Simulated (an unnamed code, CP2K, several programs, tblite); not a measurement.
Energy against volume for a 4-atom cell of GaP (P6_3mc) from a materials database, at fixed shape and fractional coordinates, computed by several methods (PBE and r2SCAN, where shown, with plane waves in the unnamed code); the cell shown is that of r2SCAN. With free coordinates or axes held, a curve is too stiff, and on another method's shape its minimum isn't the method's own volume. Space group P6_3mc (No. 186), hexagonal; a = 3.842 Å, c = 6.337 Å in the conventional setting, 20.25 Å³ an atom. Ga has 4 P at 2.36–2.37 Å; P has 4 Ga at 2.36–2.37 Å. No spin polarisation and no zero-point or thermal motion. Energies count from each curve's lowest point; fits are third-order Birch-Murnaghan.

```xyz
4
Lattice="3.8421 0.0000 0.0000 -1.9211 3.3274 0.0000 0.0000 0.0000 6.3370" Properties=species:S:1:pos:R:3 pbc="T T T"
Ga    1.9211    1.1091    3.1691
Ga    0.0000    2.2182    0.0006
P     1.9211    1.1091    5.5379
P     0.0000    2.2182    2.3695
```

PBE/SZV (CP2K), on the shape of the cell shown:
```
V (Å³/atom)  E (meV/atom)
     17.823        256.83
     19.038        111.60
     20.253         31.23
     21.468          0.00
     22.684          4.74
```
V₀ = 21.88 Å³ an atom and B₀ = 78 GPa.

light PBE (260 eV, its own mesh), on the shape of the cell shown:
```csv
V (Å³/atom),E (meV/atom)
18.633,66.62
19.443,25.47
20.253,0.00
21.063,2.12
21.873,11.86
22.684,27.98
```
The points scatter about a smooth fit, as a low cutoff and a light mesh can make them, so no fit is quoted.

Question: PBE, on the shape of its own relaxed cell, gives

| V (Å³/atom) | E (meV/atom) |
| --- | --- |
| 19.601 | 20.64 |
| 20.226 | 4.99 |
| 20.852 | 0.00 |
| 21.477 | 4.04 |
| 22.103 | 15.74 |

What equilibrium volume and bulk modulus follow?

Answer: V₀ = 20.87 Å³ an atom and B₀ = 77 GPa.

GFN1-xTB (tblite), on the shape of the cell shown, as a cluster of 72 atoms at the zone centre:

| V (Å³/atom) | E (meV/atom) |
| --- | --- |
| 17.823 | 355.21 |
| 19.038 | 177.32 |
| 20.253 | 75.32 |
| 21.468 | 25.31 |
| 22.684 | 0.00 |

The lowest point is an end point, so the minimum isn't bracketed.

PBE/DZVP (CP2K), on the shape of the cell shown:
```tsv
V (Å³/atom)	E (meV/atom)
17.823	149.87
19.038	49.75
20.253	4.27
21.468	0.00
22.684	25.48
```
V₀ = 21.01 Å³ an atom and B₀ = 76 GPa.

Wall times, where recorded: PBE single point in the unnamed code (11 runs, 4 atoms), 1.4 to 2.5 s each on 2 threads. They ran on Intel Xeon Platinum 8259CL (Skylake/Cascade Lake). Each time covers all that its run computed. The hosts were shared, so the times are rough. The unnamed code was a development build.
